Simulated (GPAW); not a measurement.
**KMnF3 in GPAW: convergence with convergence criteria**

Input of the first run (convergence criteria density=0.001 energy=0.01 eigenstates=0.0001); the others differ in this setting and in those tied to it:

run.py

```python
from ase.dft.bandgap import bandgap
from ase.io import read, write
from ase.units import GPa
from gpaw import GPAW, PW

atoms = read('POSCAR')
atoms.set_initial_magnetic_moments([4.0, 0.0, 0.0, 0.0, 0.0])

calc = GPAW(mode=PW(800),
            xc='PBE',
            kpts={'size': (5, 5, 5), 'gamma': True},
            occupations={'name': 'fermi-dirac', 'width': 0.05},
            nbands=39,
            convergence={'density': 0.001, 'energy': 0.01, 'eigenstates': 0.0001},
            maxiter=100,
            txt='gpaw.txt')
atoms.calc = calc
energy = atoms.get_potential_energy()
forces = atoms.get_forces()
stress = atoms.get_stress()
calc.write('gs.gpw')
write('result.traj', atoms)
print(f'Energy: {energy:.6f} eV')
print('Forces (eV/A):')
print(forces.round(4))
print('Stress (GPa):', (stress / GPa).round(3))
print('Moments:', calc.get_magnetic_moments().round(3))
print('Fermi level:', round(calc.get_fermi_level(), 4), 'eV')
print(f'Gap: {bandgap(calc)[0]:.4f} eV, direct: {bandgap(calc, direct=True)[0]:.4f} eV')
```

File POSCAR:

```
KMnF3
1.0
    4.1893000000      0.0000000000      0.0000000000
    0.0000000000      4.1893000000      0.0000000000
    0.0000000000      0.0000000000      4.1893000000
Mn K F
1 1 3
Direct
    0.0000000000      0.0000000000      0.0000000000
    0.5000000000      0.5000000000      0.5000000000
    0.0000000000      0.0000000000      0.5000000000
    0.0000000000      0.5000000000      0.0000000000
    0.5000000000      0.0000000000      0.0000000000
```

Potentials or basis: GPAW PAW data sets (gpaw-data 1.2.1), pw.

Command:

```bash
$ OMP_NUM_THREADS=1 python run.py
```

Hardware: 1 thread of Arm Neoverse V2 (shared host).

```
                        convergence criteria  energy less the tightest run, at zero smearing (meV/atom)  pressure (GPa)  SCF cycles  CPU time (s)  peak memory (GiB)
density=0.001 energy=0.01 eigenstates=0.0001                                                       0.00            2.66           7            35               0.24
                                     default                                                       0.00            2.72           9            45               0.24
                  density=1e-05 energy=1e-05                                                       0.00            2.72          11            49               0.24
                 density=1e-05 forces=0.0001                                                       0.00            2.72          12            52               0.24
density=1e-06 energy=1e-06 eigenstates=1e-10                                                       0.00            2.72          12            57               0.24
```

Against the tightest run, the energy stays within 1 meV/atom from density=0.001 energy=0.01 eigenstates=0.0001 on; the pressure stays within 0.1 GPa from density=0.001 energy=0.01 eigenstates=0.0001 on. The tightest run that finished is the yardstick and may itself not be fully converged.

Caveat, for the tightest run too: an odd mesh through Γ misses points on the zone boundary, where band edges often lie; a cell with one magnetic atom can't hold antiferromagnetic order, which such compounds often take.
